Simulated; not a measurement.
**Sb6O: the effect of functional**

Sb6O, a slab with vacuum:

```
CELL_PARAMETERS angstrom
6.32000 0.00000 0.00000
0.00000 8.93783 0.00000
0.00000 0.00000 23.70381
ATOMIC_POSITIONS crystal
Sb 0.00000 0.25000 0.33750
Sb 0.00000 0.75000 0.33750
Sb 0.50000 0.25000 0.33750
Sb 0.50000 0.75000 0.33750
Sb 0.00000 0.50000 0.43176
Sb 0.00000 0.00000 0.43176
Sb 0.50000 0.50000 0.43176
Sb 0.50000 0.00000 0.43176
Sb 0.00000 0.75000 0.52603
Sb 0.00000 0.25000 0.52603
Sb 0.50000 0.75000 0.52603
Sb 0.50000 0.25000 0.52603
O 0.25000 0.00000 0.57328
O 0.25000 0.00000 0.62538
```

The cell isn't the ideal one: O2 (upright) over a hollow site of the (1 1 0) slab of Sb, cut from the database cell, not relaxed.

Alike in all runs:

| Property | Result |
| --- | --- |
| Program | unnamed code |
| Task | projected density of states |
| Potentials or basis | built-in PAW |
| k mesh | 4 × 3 × 1 |
| Occupations | fermi-dirac, width 0.05 eV |
| Spin | no spin polarisation |

```csv
functional,cutoff,largest force (eV/Å),work function (eV)
LDA,420 eV (not typed: the program's choice for these potentials),0.79,5.47
PBE,420 eV (not typed: the program's choice for these potentials),2.07,5.19
PBEsol,420 eV (not typed: the program's choice for these potentials),1.37,5.23
RPBE,420 eV (not typed: the program's choice for these potentials),2.52,5.08
revPBE,420 eV (not typed: the program's choice for these potentials),?,?
BLYP,420 eV (not typed: the program's choice for these potentials),2.75,5.02
r2SCAN,500 eV (not typed: the program's choice for these potentials),1.50,5.35
```

**Question.** What does the run with functional revPBE give?

**Answer.** Largest force 2.40 eV/Å; work function 5.08 eV.

Caveats: the PAW data sets come from PBE, with cores solved anew for the run's functional, which leaves a small shift of forces and pressure (some runs).

Timing: 7 timed runs behind this (inputs of 14 atoms) took 1.9 to 3.5 min of wall time each (median 2 min), on 4 threads of Arm Neoverse V2. Launch command: `dft run input.yaml --threads 4 --pin off --max-ram 11264MiB --backend cpu --events-out ev --progress --plain --runs-dir out`. The hosts were shared, so the times are rough. The program was a development build.
